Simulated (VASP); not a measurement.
Here is a VASP 6.6.1 calculation.

Contents of INCAR:

```
PREC     = Accurate       # precision mode
ENCUT    = 520            # plane-wave cutoff, eV
EDIFF    = 1E-6           # SCF threshold, eV
ISMEAR   = 0              # smearing method
SIGMA    = 0.02           # smearing width, eV
LREAL    = F              # projectors in reciprocal space
LASPH    = T              # aspherical terms in the spheres
NELM     = 80             # most SCF steps
ALGO     = Fast           # electronic algorithm
ISIF     = 2              # what is computed and relaxed
LWAVE    = F              # write WAVECAR
LCHARG   = F              # write CHGCAR
LOPTICS  = T              # frequency-dependent dielectric function
NBANDS   = 62             # bands
NEDOS    = 2000           # points of the DOS
CSHIFT   = 0.1
```

KPOINTS

```
regular mesh
0
Gamma
  6 6 2
```

File POSCAR:

```
GaSe
1.0
    3.7420000000      0.0000000000      0.0000000000
   -1.8710000000      3.2406670610      0.0000000000
    0.0000000000      0.0000000000     15.9190000000
Se Ga
4 4
Direct
    0.6666666667      0.3333333333      0.4000000000
    0.3333333333      0.6666666667      0.9000000000
    0.6666666667      0.3333333333      0.1000000000
    0.3333333333      0.6666666667      0.6000000000
    0.6666666667      0.3333333333      0.8230000000
    0.3333333333      0.6666666667      0.3230000000
    0.6666666667      0.3333333333      0.6770000000
    0.3333333333      0.6666666667      0.1770000000
```

Potentials or basis: VASP PAW LDA potentials, release 64 (Se, Ga_d).

Launch:

```bash
$ cat potpaw_LDA.64/Se/POTCAR potpaw_LDA.64/Ga_d/POTCAR > POTCAR
$ mpirun -np 1 vasp_std > vasp.out
```

(1) Estimate the largest force.

(2) Predict the band gap on the k mesh.

(3) Estimate the pressure.

## Answers

(1) 1.226 eV/Å.

(2) 0.99 eV, direct.

(3) -1.6 GPa.

Caveat: spectra need much finer meshes, so this one isn't converged; independent-particle spectra lack excitons; forces of over 1 eV/Å show positions far from the minimum, so gaps and moduli don't describe the material at rest.

Cost: the VASP run behind this (8 atoms in its input) took 3 min on one MPI rank of Intel Xeon Platinum 8488C (Sapphire Rapids). The host was shared with other jobs.
